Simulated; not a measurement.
## Relaxation of TaP

Level of theory: DFT PBEsol, scalar-relativistic, plane waves, PAW. (420 eV cutoff, 18×18×18 k-mesh, Gaussian smearing of 0.10 eV, no spin polarisation)

What was changed in NbP: Nb → Ta on all its sites, cell and atoms relaxed.

Spin–orbit coupling is left out, which can shift energies with elements as heavy as these.

Command:

```bash
dft run input.yaml --threads 1 --pin off --max-ram 2560MiB --backend cpu --events-out ev --progress --plain --runs-dir out
```

Input:

```yaml
crystal:
  lattice:
    - [-1.6541410233, 1.6541410233, 5.6461081021]
    - [1.6541410233, -1.6541410233, 5.6461081021]
    - [1.6541410233, 1.6541410233, -5.6461081021]
  atoms:
    - { symbol: Ta, position: [0.7499487088, 0.7499487088, 0.0] }
    - { symbol: Ta, position: [0.4999487088, 0.9999487088, 0.5] }
    - { symbol: P, position: [0.3326798662, 0.3326798662, 0.0] }
    - { symbol: P, position: [0.0826798662, 0.5826798662, 0.5] }
basis:
  ecutwfc: 420
kpoints:
  mp_grid: { grid: [18, 18, 18] }
hamiltonian:
  xc: pbesol
scf:
  occupations: { method: gaussian, width: 0.1 }
output:
  forces: true
  stress: true
  eigenvalues: true
relax:
  adjacent_minimum: "off"
  f_tol: 0.01
  max_steps: 60
  cell: { stress_tol: 0.1 }
```

F is the free energy. Steps run on the plane waves of an earlier cell, but the last one, and at times one on the way, on a freshly chosen basis, so a repeated geometry can differ a little in energy.

Steps:

```
step F − F(1) (eV) largest force component (eV/Å) V (Å³/atom) P (GPa)
   1         0.0000                           0.015       15.449    -0.11
   2         0.0000                           0.007       15.427     0.10
   3        -0.0002                           0.005       15.438     0.00
   4        -0.0001                           0.005       15.438     0.00
```

Relaxed structure:

```xyz
4
Lattice="-1.6549 1.6549 5.6369 1.6549 -1.6549 5.6369 1.6549 1.6549 -5.6369" Properties=species:S:1:pos:R:3 pbc="T T T"
Ta    0.0000    0.0000    8.4550
Ta    1.6549    0.0000    5.6365
P     0.0000    0.0000    3.7504
P     1.6549    0.0000    0.9319
```

The structure is tetragonal, space group I4_1md (No. 109). Conventional cell: a = 3.310 Å, b = 3.310 Å, c = 11.274 Å, α = 90.00°, β = 90.00°, γ = 90.00°. Around Ta (site symmetry 2mm) lie 6 P at 2.51 to 2.52 Å. P (site symmetry 2mm) is surrounded by 6 Ta at 2.51 to 2.52 Å.

The run converged. It took 3.9 min on 1 thread of Arm Neoverse V2, on a shared host, peak memory 0.87 GiB.